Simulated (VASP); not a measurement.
**TiTeS under changes of volume**

One of the cells (24.950 Å³/atom); the others are scaled copies at fixed shape and fractional positions:

```
Te Ti S
1.0
     3.62737    0.00000    0.00000
    -1.81368    3.14139    0.00000
     0.00000    0.00000    6.56880
Te Ti S
1 1 1
Direct
  0.00000 0.00000 0.74701
  0.33333 0.66667 0.03327
  0.66667 0.33333 0.21972
```

The cell comes from a database or a generator and needn't be the stable form of this composition.

* Program: VASP 6.6.1
* Functional: PBE
* Potentials or basis: VASP PAW PBE potentials, release 64 (Te, Ti_sv, S)
* Cutoff: 520 eV
* k mesh: 9 × 9 × 4
* Occupations: fermi-dirac, width 0.05 eV
* Spin: no spin polarisation

| volume (Å³/atom) | energy over the lowest point (meV/atom) | pressure (GPa) | largest force (eV/Å) |
| --- | --- | --- | --- |
| 22.994 | ? | ? | ? |
| 23.483 | 11.87 | 3.7 | 0.590 |
| 23.972 | 3.11 | 2.0 | 0.371 |
| 24.950 | 0.00 | -0.9 | 0.167 |
| 25.440 | 4.73 | -2.2 | 0.341 |
| 25.929 | 13.11 | -3.3 | 0.502 |

**Question.** What does the run at 22.994 Å³/atom give?

**Answer.** Energy over the lowest point 26.12 meV/atom; pressure 5.6 GPa; largest force 0.825 eV/Å.

Worked out: A Birch-Murnaghan fit of order 3 (a polynomial in V^(-2/3)) to the other rows has its minimum at 24.63 Å³/atom with B0 = V·E''(V) = 71 GPa and B' = 4.2 at fixed shape and positions, which overstates the stiffness. It gives 26.13 meV/atom at 22.994 Å³/atom, against the run's 26.12, and -dE/dV = 5.6 GPa, against 5.6.

Energies are extrapolated to zero smearing.

Caveats: this functional lacks dispersion, which binds the layers, so the pressure and a relaxed spacing across them are unreliable.

Time and hardware: 6 timed runs behind this (PBE equation of state; inputs of 3 atoms) took 39 to 64 s of wall time each (median 45 s), on one MPI rank of Intel Xeon 6975P-C (Granite Rapids). Launch command: `mpirun -np 1 vasp_std > vasp.out`. The hosts were shared with other jobs, which can slow a run.
